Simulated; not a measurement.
# Nb$_{3}$Si: frozen-core PAW against all-electron methods

```yaml
crystal:
  lattice:
    - [4.22000, 0.00000, 0.00000]
    - [0.00000, 4.22000, 0.00000]
    - [0.00000, 0.00000, 4.13560]
  atoms:
    - { symbol: Nb, position: [0.00000, 0.50000, 0.50000] }
    - { symbol: Nb, position: [0.50000, 0.00000, 0.50000] }
    - { symbol: Nb, position: [0.50000, 0.50000, 0.00000] }
    - { symbol: Si, position: [0.00000, 0.00000, 0.00000] }
```

Atom numbers follow the list: Nb1, Nb2, Nb3, Si4.

Conventional cell: a = 4.220 Å, b = 4.220 Å, c = 4.136 Å, α = 90.00°, β = 90.00°, γ = 90.00°. Around Nb (atom 1) lie 8 Nb at 2.95 to 2.98 Å and 4 Si at 2.95 Å. Nb (atom 3) is surrounded by 8 Nb at 2.95 Å and 4 Si at 2.98 Å. Around Si (atom 4) lie 12 Nb at 2.95 to 2.98 Å.

The geometry is COD entry 1538028, unchecked; take it as a test cell. The listed cell was then made from it by scaling, straining or moving an atom.

Spin polarisation is left out, and whether a magnetic state lies lower isn't shown here.

Methods: DFT, LDA, PAW with the program's default frozen-core files, scalar-relativistic; DFT, LDA, all-electron LAPW, scalar-relativistic.

For PAW: a Γ-centred 8×8×8 k mesh, Fermi–Dirac smearing of 0.05 eV, cutoff 420 eV, no spin polarisation; the PAW files were made with PBE, and the program remakes their frozen cores for this functional. LAPW targets a basis error of 1 meV/atom. The runs share mesh, smearing and spin set-up. Plane-wave (PAW) pressures include the program's estimate of the Pulay term.

Stress and pressure are positive in compression.

PAW results:

| quantity | PAW |
| --- | --- |
| pressure (GPa) | -20.81 |
| stress xx (GPa) | -20.29 |
| stress zz (GPa) | -21.86 |

Problem. What does all-electron LAPW give for the same quantities?

Solution. 
| quantity | LAPW |
| --- | --- |
| pressure (GPa) | -20.82 |
| stress xx (GPa) | -20.29 |
| stress zz (GPa) | -21.87 |

Of two timed runs behind this (inputs of 4 atoms), the shorter needed 9.2 s of wall time and the longer 81 s, on one thread of Arm Neoverse V2. Launch command: `dft run input.yaml --threads 1 --pin off --max-ram 4096MiB --backend cpu --events-out ev --progress --plain --runs-dir out`. The hosts were shared with other jobs. The program was a development build.
